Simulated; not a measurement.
# SnP: which structure is lowest

2 trial structures of SnP are relaxed, then compared.

Method: DFT r2SCAN, scalar-relativistic, plane waves, PAW.

### 1 Starting point

Symmetry: I4mm, No. 107, tetragonal system. Conventional cell: a = 3.831 Å, b = 3.831 Å, c = 5.963 Å, α = 90.00°, β = 90.00°, γ = 90.00°. Around Sn (site symmetry 4mm) lie 5 P at 2.55 to 2.74 Å. P (site symmetry 4mm) has 5 Sn at 2.55 to 2.74 Å as nearest neighbours.

Structure file:

```cif
data_structure
_symmetry_space_group_name_H-M 'P 1'
_symmetry_Int_Tables_number 1
_cell_length_a 4.0284
_cell_length_b 4.0284
_cell_length_c 4.0284
_cell_angle_alpha 123.216
_cell_angle_beta 123.216
_cell_angle_gamma 84.515
_cell_volume 43.76
loop_
_atom_site_label
_atom_site_type_symbol
_atom_site_fract_x
_atom_site_fract_y
_atom_site_fract_z
_atom_site_occupancy
Sn1 Sn 0.00000 0.00000 0.00000 1
P1 P 0.42800 0.42800 0.00000 1
```

This is candidate A: structure reported for this formula (I4mm, No. 107).

### 2 Quick check of gap, pressure and forces (candidate A)

File input.yaml:

```yaml
crystal:
  lattice:
    - [-1.9155, 1.9155, 2.9815]
    - [1.9155, -1.9155, 2.9815]
    - [1.9155, 1.9155, -2.9815]
  atoms:
    - { symbol: Sn, position: [0.0, 0.0, 0.0] }
    - { symbol: P, position: [0.428, 0.428, 0.0] }
basis:
  ecutwfc: 500
kpoints:
  mp_grid: { grid: [6, 6, 6] }
hamiltonian:
  xc: r2scan
scf:
  occupations: { method: gaussian, width: 0.1 }
  lower_state_search: "off"
output:
  forces: true
  stress: true
  eigenvalues: true
```

The log of the run (excerpt; [...] marks lines left out):

```text
Warning: RAYON_NUM_THREADS=1 ignored (pool sized by the plan → 1); use --threads N
[...]
Pseudopotentials: kind: paw
Pseudopotential: Sn, paw, valence charge 14, recommended cutoff 500 eV (meta_gga), Sn.paw
Pseudopotential: P, paw, valence charge 5, recommended cutoff 500 eV (meta_gga), P.paw
Functional definition: r2SCAN
[...]
Crystal: 2 atoms, lattice volume = 43.758 Å³
Basis set: ecut = 500 eV, 1095 PW (Γ), exchange–correlation on 120×120×120 points (64 copies of the dense FFT grid, shifted against one another)
Bands: 14, of which v1, the nominal top of the filled ones, is band 10 counted from 1 (9 counted from 0)
Symmetry: 8 space group operations
Space group: I4mm (ITA 107), of the structure as read, at distance tolerance 3.5e-5 Å
k-points: 30 of 216 (time reversal used)
[...]
SCF iter   1: F=-6797.778525 eV  HF=-6797.758803 eV  |F-HF|=1.97e-2  |Δ(HF+E_count)|=         —  Δρ=5.80e-3  dr2=7.98e-3  dr2_τ=4.63e-3  ethr=1.77e-3  ⟨swp⟩=5.9  Hψ=2703  notcnv=0
[...]
SCF iter   6: F=-6797.781564 eV  HF=-6797.781564 eV  |F-HF|=1.73e-8  |Δ(HF+E_count)|=   2.05e-7  Δρ=1.07e-5  dr2=5.51e-8  dr2_τ=9.98e-9  ethr=5.26e-10  ⟨swp⟩=6.4  Hψ=2431  notcnv=0
[...]
SCF converged after 6 iterations
Free energy (F): -6797.781564 eV
[...]
E sigma→0 (E₀):  -6797.779096 eV
Entropy (-TS):   -0.004935 eV (-2.467 meV/atom)
Fermi energy:    10.057872 eV
[...]
--- Forces (eV/Å), atoms counted from 1 ---
  atom   1  Sn    -0.00000000     0.00000000    -0.30301699
  atom   2  P      0.00000000     0.00000000     0.30304313
[...]
--- Stress (GPa, compression-positive) ---
       -0.097921       0.000000      -0.000000
        0.000000      -0.097921       0.000000
       -0.000000       0.000000       5.318602
  P = ⅓ Tr σ = 1.7076 GPa (17.076 kbar)
--- Band table (eV; the first three rows and the last of 30) ---
  k-point 0: bands = ["-12.3499", "-12.3340", "-12.3257", "-12.3108", "-12.3108", "-3.8406", "8.3947", "8.3947", "8.4226", "8.7513", "14.4248", "14.9073", "14.9073", "15.6559"]
[...]
```

Wall time 4.4 s (1 thread of an Arm CPU, shared host); peak memory 0.42 GiB.

The probe gives pressure 1.7 GPa, largest force 0.30 eV/Å, gap on this mesh none (metal). The gap decides the next run's mesh: 16×16×16 points.

### 3 The relaxation (candidate A)

input.yaml, as its differences from that of step 2:

```diff
@@ -11,3 +11,3 @@
 kpoints:
-  mp_grid: { grid: [6, 6, 6] }
+  mp_grid: { grid: [16, 16, 16] }
 hamiltonian:
@@ -16,3 +16,2 @@
   occupations: { method: gaussian, width: 0.1 }
-  lower_state_search: "off"
 output:
@@ -21 +20,6 @@
   eigenvalues: true
+relax:
+  adjacent_minimum: "off"
+  f_tol: 0.01
+  max_steps: 80
+  cell: { stress_tol: 0.05 }
```

The log of the run:

```text
Warning: RAYON_NUM_THREADS=1 ignored (pool sized by the plan → 1); use --threads N
Engine: dft, aarch64-unknown-linux-gnu
[... 4 set-up lines as earlier in the session ...]
  parameter k0 = 0.174
  parameter k1 = 0.065
  parameter a1 = 4.9479
  exchange = r2scan_x(k0 = k0, k1 = k1, a1 = a1)
  correlation = r2scan_c
Crystal: 2 atoms, lattice volume = 43.758 Å³
Basis set: ecut = 500 eV, 1095 PW (Γ), exchange–correlation on 120×120×120 points (64 copies of the dense FFT grid, shifted against one another)
Bands: 14, of which v1, the nominal top of the filled ones, is band 10 counted from 1 (9 counted from 0)
[... 2 set-up lines as earlier in the session ...]
k-points: 349 of 4096 (time reversal used)
Non-local potential: Sn, projectors of the file, l = 0: 2, l = 1: 2, l = 2: 2, l = 3: 2
Non-local potential: P, projectors of the file, l = 0: 2, l = 1: 2, l = 2: 2
PAW form: soft (Blöchl's): semilocal exchange-correlation on the pseudo side does not see the compensation charge
PAW frozen core: Sn, regenerated for the run's functional (the file was generated under x = pbe(κ = 0.804, μ = 0.2195149727645171), c = pbe(β = 0.06672455060314922))
PAW frozen core: P, regenerated for the run's functional (the file was generated under x = pbe(κ = 0.804, μ = 0.2195149727645171), c = pbe(β = 0.06672455060314922))
PAW one-centre angular grid: Sn, 590 points (default); XC on 249 of its mesh's 2787 points in the sphere
PAW one-centre angular grid: P, 302 points (default); XC on 160 Gauss nodes
Initial density: superposition of atomic densities (neutral atoms: chi_scale 0, normalization atom), corrected by the library's trained network
Initial wavefunctions: pseudopotential atomic-orbital guess
Functional: x = r2scan, c = r2scan; τ floored in thin density (d = 2e-4 eV/Å³)
SCF iter   1: F=—  HF=-6797.795760 eV  |F-HF|=—  |Δ(HF+E_count)|=         —  Δρ=5.64e-3  dr2=7.42e-3  dr2_τ=4.54e-3  ethr=1.77e-3  ⟨swp⟩=5.8  Hψ=30247  notcnv=0
preconditioner: auto → Kerker (q_TF=auto, 2.374 Å⁻¹)  [metal: Δε(μ)=0.028 eV  Ē_g=19.333 eV  σ=0.100 eV  W_gap=0.15  n_scr=14 (ndim 8)  ℏωp=24.5 eV  f_vac=0.000  D(μ)=0.52/eV (n_scr^D=0)]
SCF iter   2: F=—  HF=-6797.817488 eV  |F-HF|=—  |Δ(HF+E_count)|=   2.17e-2  Δρ=2.83e-3  dr2=1.89e-3  dr2_τ=5.75e-5  ethr=3.91e-5  ⟨swp⟩=2.1  Hψ=12462  notcnv=0  defer=122
SCF iter   3: F=—  HF=-6797.817812 eV  |F-HF|=—  |Δ(HF+E_count)|=   3.24e-4  Δρ=1.04e-3  dr2=2.87e-4  dr2_τ=1.04e-5  ethr=9.93e-6  ⟨swp⟩=1.0  Hψ=4802  notcnv=0  defer=122
SCF iter   4: F=—  HF=-6797.817842 eV  |F-HF|=—  |Δ(HF+E_count)|=   3.01e-5  Δρ=1.46e-4  dr2=9.74e-6  dr2_τ=8.93e-7  ethr=1.51e-6  ⟨swp⟩=2.9  Hψ=8344  notcnv=0  defer=122
SCF iter   5: F=—  HF=-6797.817847 eV  |F-HF|=—  |Δ(HF+E_count)|=   4.87e-6  Δρ=5.50e-5  dr2=1.50e-6  dr2_τ=1.53e-8  ethr=5.13e-8  ⟨swp⟩=2.9  Hψ=6381  notcnv=0  defer=122
SCF iter   6: F=-6797.817847 eV  HF=-6797.817847 eV  |F-HF|=1.27e-8  |Δ(HF+E_count)|=   1.79e-7  Δρ=1.15e-5  dr2=6.29e-8  dr2_τ=7.36e-9  ethr=5.26e-10  ⟨swp⟩=6.5  Hψ=27790  notcnv=0
SCF 1 converged in 6 iterations: F = -6797.817847 eV  dr2 = 6.29e-8
relax step   1: F+E_penalty+E_count = -6797.81784724 eV  Δ(F+E_penalty+E_count) = +0.000e0 eV  max|allowed force component| = 2.812e-1 eV/Å  Δτ_max = 0.0000 Å  P = +1.712 GPa  Ω = 43.758 Å³  (6 SCF iters, dr2 threshold 1.00e-7 eV, accepted)
Crystal: 2 atoms, lattice volume = 45.224 Å³
Basis set: ecut = 500 eV, 1159 PW (Γ), exchange–correlation on 120×120×120 points (64 copies of the dense FFT grid, shifted against one another)
Initial density: handed on by an earlier stage of this run
Initial wavefunctions: those handed on with the density
iter 1 solved again at ethr=4.63e-6 eV; its pass at ethr=3.10e-3 eV (dr2=8.79e-4 eV) is discarded
SCF iter   1: F=—  HF=-6797.811372 eV  |F-HF|=—  |Δ(HF+E_count)|=         —  Δρ=1.36e-3  dr2=9.56e-4  dr2_τ=4.27e-3  ethr=4.63e-6  ⟨swp⟩=2.4  Hψ=38280  notcnv=0
preconditioner: auto → Kerker (q_TF=auto, 2.361 Å⁻¹)  [metal: Δε(μ)=0.015 eV  Ē_g=19.146 eV  σ=0.100 eV  W_gap=0.08  n_scr=14 (ndim 8)  ℏωp=24.1 eV  f_vac=0.000  D(μ)=0.52/eV (n_scr^D=0)]
SCF iter   2: F=—  HF=-6797.828272 eV  |F-HF|=—  |Δ(HF+E_count)|=   1.69e-2  Δρ=1.18e-3  dr2=8.90e-4  dr2_τ=1.13e-5  ethr=4.63e-6  ⟨swp⟩=2.0  Hψ=9460  notcnv=0
SCF iter   3: F=—  HF=-6797.828154 eV  |F-HF|=—  |Δ(HF+E_count)|=   1.17e-4  Δρ=5.30e-4  dr2=1.60e-4  dr2_τ=2.10e-6  ethr=4.63e-6  ⟨swp⟩=1.8  Hψ=5839  notcnv=0
SCF iter   4: F=—  HF=-6797.828166 eV  |F-HF|=—  |Δ(HF+E_count)|=   1.14e-5  Δρ=1.21e-4  dr2=6.79e-6  dr2_τ=2.20e-7  ethr=8.41e-7  ⟨swp⟩=2.1  Hψ=6336  notcnv=0
SCF iter   5: F=—  HF=-6797.828168 eV  |F-HF|=—  |Δ(HF+E_count)|=   2.51e-6  Δρ=6.00e-5  dr2=2.80e-6  dr2_τ=3.58e-8  ethr=3.57e-8  ⟨swp⟩=2.9  Hψ=8037  notcnv=0
SCF iter   6: F=—  HF=-6797.828168 eV  |F-HF|=—  |Δ(HF+E_count)|=   1.06e-7  Δρ=3.57e-5  dr2=1.00e-6  dr2_τ=1.26e-8  ethr=1.47e-8  ⟨swp⟩=1.2  Hψ=5371  notcnv=0
SCF iter   7: F=—  HF=-6797.828168 eV  |F-HF|=—  |Δ(HF+E_count)|=   1.01e-7  Δρ=1.88e-5  dr2=2.98e-7  dr2_τ=2.69e-9  ethr=5.28e-9  ⟨swp⟩=1.1  Hψ=4936  notcnv=0
SCF iter   8: F=-6797.828168 eV  HF=-6797.828168 eV  |F-HF|=2.86e-8  |Δ(HF+E_count)|=   2.81e-8  Δρ=8.86e-6  dr2=6.44e-8  dr2_τ=7.28e-10  ethr=1.05e-9  ⟨swp⟩=6.2  Hψ=22529  notcnv=0
SCF 2 converged in 8 iterations: F = -6797.828168 eV  dr2 = 6.44e-8
relax step   2: F+E_penalty+E_count = -6797.82816777 eV  Δ(F+E_penalty+E_count) = -1.032e-2 eV  max|allowed force component| = 1.602e-2 eV/Å  Δτ_max = 0.0009 Å  P = -0.675 GPa  Ω = 45.224 Å³  energy of the carried Pulay correction = -9.554e-5 eV  (8 SCF iters, dr2 threshold 2.00e-7 eV, accepted)
Crystal: 2 atoms, lattice volume = 44.763 Å³
Basis set: ecut = 500 eV, 1135 PW (Γ), exchange–correlation on 120×120×120 points (64 copies of the dense FFT grid, shifted against one another)
iter 1 solved again at ethr=2.17e-7 eV; its pass at ethr=3.10e-3 eV (dr2=4.13e-5 eV) is discarded
SCF iter   1: F=—  HF=-6797.827623 eV  |F-HF|=—  |Δ(HF+E_count)|=         —  Δρ=3.36e-4  dr2=4.53e-5  dr2_τ=5.05e-4  ethr=2.17e-7  ⟨swp⟩=4.2  Hψ=38762  notcnv=0
preconditioner: auto → Kerker (q_TF=auto, 2.365 Å⁻¹)  [metal: Δε(μ)=0.033 eV  Ē_g=19.187 eV  σ=0.100 eV  W_gap=0.18  n_scr=14 (ndim 8)  ℏωp=24.2 eV  f_vac=0.000  D(μ)=0.49/eV (n_scr^D=0)]
SCF iter   2: F=—  HF=-6797.829284 eV  |F-HF|=—  |Δ(HF+E_count)|=   1.66e-3  Δρ=3.34e-4  dr2=7.24e-5  dr2_τ=8.07e-7  ethr=2.17e-7  ⟨swp⟩=2.5  Hψ=8482  notcnv=0
SCF iter   3: F=—  HF=-6797.829275 eV  |F-HF|=—  |Δ(HF+E_count)|=   8.14e-6  Δρ=1.82e-4  dr2=2.09e-5  dr2_τ=8.77e-8  ethr=2.17e-7  ⟨swp⟩=1.9  Hψ=5575  notcnv=0
SCF iter   4: F=—  HF=-6797.829276 eV  |F-HF|=—  |Δ(HF+E_count)|=   2.04e-7  Δρ=3.73e-5  dr2=8.95e-7  dr2_τ=7.33e-9  ethr=1.10e-7  ⟨swp⟩=2.1  Hψ=6068  notcnv=0
SCF iter   5: F=-6797.829276 eV  HF=-6797.829276 eV  |F-HF|=5.03e-10  |Δ(HF+E_count)|=   2.12e-7  Δρ=8.00e-6  dr2=3.78e-8  dr2_τ=9.51e-10  ethr=1.05e-9  ⟨swp⟩=5.0  Hψ=27112  notcnv=0
SCF 3 converged in 5 iterations: F = -6797.829276 eV  dr2 = 3.78e-8
relax step   3: F+E_penalty+E_count = -6797.82927588 eV  Δ(F+E_penalty+E_count) = -1.108e-3 eV  max|allowed force component| = 3.731e-3 eV/Å  Δτ_max = 0.0041 Å  P = -0.033 GPa  Ω = 44.763 Å³  energy of the carried Pulay correction = -6.585e-5 eV  (5 SCF iters, dr2 threshold 2.00e-7 eV, accepted)
Crystal: 2 atoms, lattice volume = 44.736 Å³
iter 1 solved again at ethr=2.76e-9 eV; its pass at ethr=3.10e-3 eV (dr2=5.24e-7 eV) is discarded
SCF iter   1: F=—  HF=-6797.829275 eV  |F-HF|=—  |Δ(HF+E_count)|=         —  Δρ=3.68e-5  dr2=7.03e-7  dr2_τ=3.08e-6  ethr=2.76e-9  ⟨swp⟩=3.4  Hψ=37123  notcnv=0
preconditioner: auto → Kerker (q_TF=auto, 2.365 Å⁻¹)  [metal: Δε(μ)=0.032 eV  Ē_g=19.190 eV  σ=0.100 eV  W_gap=0.18  n_scr=14 (ndim 8)  ℏωp=24.2 eV  f_vac=0.000  D(μ)=0.49/eV (n_scr^D=0)]
SCF iter   2: F=—  HF=-6797.829284 eV  |F-HF|=—  |Δ(HF+E_count)|=   9.41e-6  Δρ=2.82e-5  dr2=4.73e-7  dr2_τ=3.99e-9  ethr=2.76e-9  ⟨swp⟩=2.1  Hψ=8233  notcnv=0
SCF iter   3: F=—  HF=-6797.829284 eV  |F-HF|=—  |Δ(HF+E_count)|=   3.47e-8  Δρ=1.33e-5  dr2=9.96e-8  dr2_τ=1.26e-9  ethr=2.49e-9  ⟨swp⟩=1.8  Hψ=5702  notcnv=0
SCF iter   4: F=-6797.829284 eV  HF=-6797.829284 eV  |F-HF|=2.14e-9  |Δ(HF+E_count)|=   1.68e-8  Δρ=2.68e-6  dr2=3.53e-9  dr2_τ=3.77e-11  ethr=9.77e-11  ⟨swp⟩=5.0  Hψ=25984  notcnv=0
SCF 4 converged in 4 iterations: F = -6797.829284 eV  dr2 = 3.53e-9
relax step   4: F+E_penalty+E_count = -6797.82928411 eV  Δ(F+E_penalty+E_count) = -8.230e-6 eV  max|allowed force component| = 4.183e-4 eV/Å  Δτ_max = 0.0003 Å  P = -0.000 GPa  Ω = 44.736 Å³  energy of the carried Pulay correction = -6.411e-5 eV  (4 SCF iters, dr2 threshold 1.86e-8 eV, accepted)
Initial wavefunctions: pseudopotential atomic-orbital guess (no wavefunctions were taken with the density)
iter 1 solved again at ethr=5.25e-7 eV; its pass at ethr=3.10e-3 eV (dr2=9.98e-5 eV) is discarded
SCF iter   1: F=—  HF=-6797.829357 eV  |F-HF|=—  |Δ(HF+E_count)|=         —  Δρ=1.18e-5  dr2=1.16e-8  dr2_τ=3.52e-8  ethr=5.25e-7  ⟨swp⟩=3.1  Hψ=42898  notcnv=0
eigensolver tolerance schedule: the retry pair's looser diagonalisation over-reported the residual by 8593.71 of it (diagonalisation noise at an unbounded share of the residual, at the tolerance the schedule requests for it); recorded, not acted on — ethr = c·dr2/N_el stays at c = 1.0e-1
SCF iter   2: F=—  HF=-6797.829357 eV  |F-HF|=—  |Δ(HF+E_count)|=   1.62e-7  Δρ=6.05e-6  dr2=3.92e-9  dr2_τ=2.28e-9  ethr=6.11e-11  ⟨swp⟩=3.6  Hψ=11955  notcnv=0
SCF iter   3: F=—  HF=-6797.829357 eV  |F-HF|=—  |Δ(HF+E_count)|=   1.68e-8  Δρ=3.25e-6  dr2=1.45e-9  dr2_τ=5.25e-10  ethr=2.06e-11  ⟨swp⟩=2.0  Hψ=6705  notcnv=0
SCF iter   4: F=—  HF=-6797.829357 eV  |F-HF|=—  |Δ(HF+E_count)|=   6.39e-9  Δρ=6.80e-7  dr2=1.55e-10  dr2_τ=1.38e-11  ethr=7.64e-12  ⟨swp⟩=2.2  Hψ=7182  notcnv=0
SCF iter   5: F=-6797.829357 eV  HF=-6797.829357 eV  |F-HF|=7.28e-12  |Δ(HF+E_count)|=  2.55e-10  Δρ=1.31e-7  dr2=8.53e-12  dr2_τ=2.20e-13  ethr=1.00e-12  ⟨swp⟩=6.5  Hψ=28342  notcnv=0
SCF 5 converged in 5 iterations: F = -6797.829357 eV  dr2 = 8.53e-12
relax step   5: F+E_penalty+E_count = -6797.82935679 eV  Δ(F+E_penalty+E_count) = -7.269e-5 eV  max|allowed force component| = 4.424e-4 eV/Å  Δτ_max = 0.0000 Å  P = +0.001 GPa  Ω = 44.736 Å³  stress off target by 2.68e-3 GPa  SCF on the basis re-selected at this cell (its energy is not comparable with the rows above)  (5 SCF iters)
basis re-selected at this cell: Δ(F+E_penalty+E_count) = -7.269e-5 eV, ΔP = +0.001 GPa vs the last step (what re-selecting the basis moved, of the pressure what is left beyond the Pulay correction that the steps carried, after the strain that the cell walked since its last selection, with what the two solves' SCF thresholds leave and, on support functions, any second-order correction that the steps lacked; it is no measure of the basis error at this ecutwfc). This SCF's stress stands 2.68e-3 GPa from its target on what of the cell is left free (relax.cell.stress_tol is 5.00e-2 GPa) and its largest allowed force component is 4.42e-4 eV/Å (relax.f_tol is 1.00e-2 eV/Å): within both
SCF converged after 5 iterations
Free energy (F): -6797.829357 eV
Harris-Foulkes:  -6797.829357 eV  (|F-HF|=7.28e-12)
Internal energy: -6797.826886 eV  (E = F + TS)
E sigma→0 (E₀):  -6797.828121 eV
Entropy (-TS):   -0.002471 eV (-1.236 meV/atom)
Fermi energy:    9.827865 eV
--- Per-component energies (eV) ---
  E_band       = -90.181735
  E_kinetic    = 255.931472
  E_local      = -996.609163  (includes V_loc(G=0)·N_el)
  E_nonlocal   = 0.815782
  E_hartree    = 591.175443
  E_xc         = -432.731676
  E_vxc        = -168.905598  (∫ρ·V_xc dr)
  E_paw        = -4736.008018  (= ΣΔE_a)
  E_vpaw       = -373.128524  (= ΣTr[D̂ρ^β])
  E_aug_tail   = 0.000000  (compensation charges beyond the density's cutoff)
  E_vtau       = 9.363374  (kinetic-family band-sum trace: ∫τ·v_τ [+ j·A + Jᵃ·Aᵃ] dr)
  E_ewald      = -1481.045204
  E_core_change = 0.644478  (= ΣΔE_core)
  E_smearing   = -0.002471  (= −TS)
  E_closure    = -0.000000  (closes the sum)
  Σ components = -6797.829357   (vs F -6797.829357, Δ=0.00e0)
--- Forces (eV/Å), atoms counted from 1 ---
  atom   1  Sn     0.00000000    -0.00000000     0.00044259
  atom   2  P     -0.00000000     0.00000000    -0.00044227
  max |Σ_I F_I| component: 3.20e-7 eV/Å
--- Stress (GPa, compression-positive) ---
       -0.000498      -0.000000       0.000000
       -0.000000      -0.000498      -0.000000
        0.000000      -0.000000       0.002677
  P = ⅓ Tr σ = 0.0006 GPa (0.006 kbar)
--- Band table (eV; the first three rows and the last of 349) ---
  k-point 0: bands = ["-12.6613", "-12.6491", "-12.6390", "-12.6257", "-12.6257", "-3.9882", "7.9508", "8.0380", "8.0380", "8.5533", "13.7063", "14.6881", "14.6881", "15.2794"]
  k-point 1: bands = ["-12.6604", "-12.6467", "-12.6408", "-12.6264", "-12.6246", "-3.9143", "6.8319", "7.8952", "8.4208", "9.2952", "13.6176", "14.4323", "14.6595", "15.5287"]
  k-point 2: bands = ["-12.6586", "-12.6453", "-12.6400", "-12.6284", "-12.6216", "-3.6932", "5.8267", "7.5229", "8.0776", "10.6146", "13.3062", "13.9317", "14.0622", "16.0069"]
  k-point 348: bands = ["-12.7012", "-12.6599", "-12.6287", "-12.5927", "-12.5927", "-1.6009", "2.3727", "6.3698", "6.3698", "6.4211", "12.8867", "18.1382", "18.1676", "18.1676"]
--- Relaxed structure (4 steps of the walk, 4 accepted, 1 SCFs on fresh bases) ---
  F+E_penalty+E_count = -6797.82935679 eV   max|allowed force component| = 4.424e-4 eV/Å   (the final SCF, on the basis selected at the relaxed cell)
  cell:  # Å, volume = 44.7365 Å³
    - [-1.9183157213230428, 1.9183157213230428, 3.0392169907704423]
    - [1.9183157213230428, -1.9183157213230428, 3.0392169907704423]
    - [1.9183157213230428, 1.9183157213230428, -3.0392169907704423]
  atoms:
    - { symbol: Sn, position: [-0.0005855254384490748, -0.0005855254384490748, -1.4081015113770995e-34] }
    - { symbol: P, position: [0.4285855254384491, 0.4285855254384491, -2.1496346287929133e-33] }
```

It took 3.4 min on 1 thread of an Arm CPU, shared host; peak memory 0.73 GiB.

The steps of the relaxation:

```csv
step,energy from step 1 (eV/cell),largest force component (eV/Å),pressure (GPa),volume (Å³)
1,0.0000,0.2812,1.71,43.76
2,-0.0103,0.0160,-0.67,45.22
3,-0.0114,0.0037,-0.03,44.76
4,-0.0114,0.0004,0.00,44.74
5,-0.0115,0.0004,0.00,44.74
```

Step 1 is the start. Step 5 repeats the geometry before it on a plane-wave basis chosen anew for that cell, so its energy need not be comparable with the rows above.

Lengths and angles in the start's conventional setting:

|  | before | after | change |
| --- | --- | --- | --- |
| a (Å) | 3.831 | 3.837 | +0.1 % |
| b (Å) | 3.831 | 3.837 | +0.1 % |
| c (Å) | 5.963 | 6.078 | +1.9 % |
| volume (Å³/atom) | 21.88 | 22.37 | +2.2 % |
| shortest distance (Å) | 2.552 | 2.609 | +2.2 % |
| space group (0.01 Å) | I4mm | I4mm | same |

The run keeps the 8 symmetry operations of the start, so it could not have lowered the symmetry.

### 4 Candidate B: structure listed in a database for this formula (Fm-3m, No. 225)

Symmetry: Fm-3m, No. 225, cubic system. The conventional cell has a = 5.559 Å, b = 5.559 Å, c = 5.559 Å, α = 90.00°, β = 90.00°, γ = 90.00°. Around Sn (site symmetry m-3m) lie 6 P at 2.78 Å. Around P (site symmetry m-3m) lie 6 Sn at 2.78 Å.

```
CELL_PARAMETERS angstrom
0.00000 2.77934 2.77934
2.77934 0.00000 2.77934
2.77934 2.77934 0.00000
ATOMIC_POSITIONS crystal
Sn 0.50000 0.50000 0.50000
P 0.00000 0.00000 0.00000
```

(Continued in part 2 of 2.)
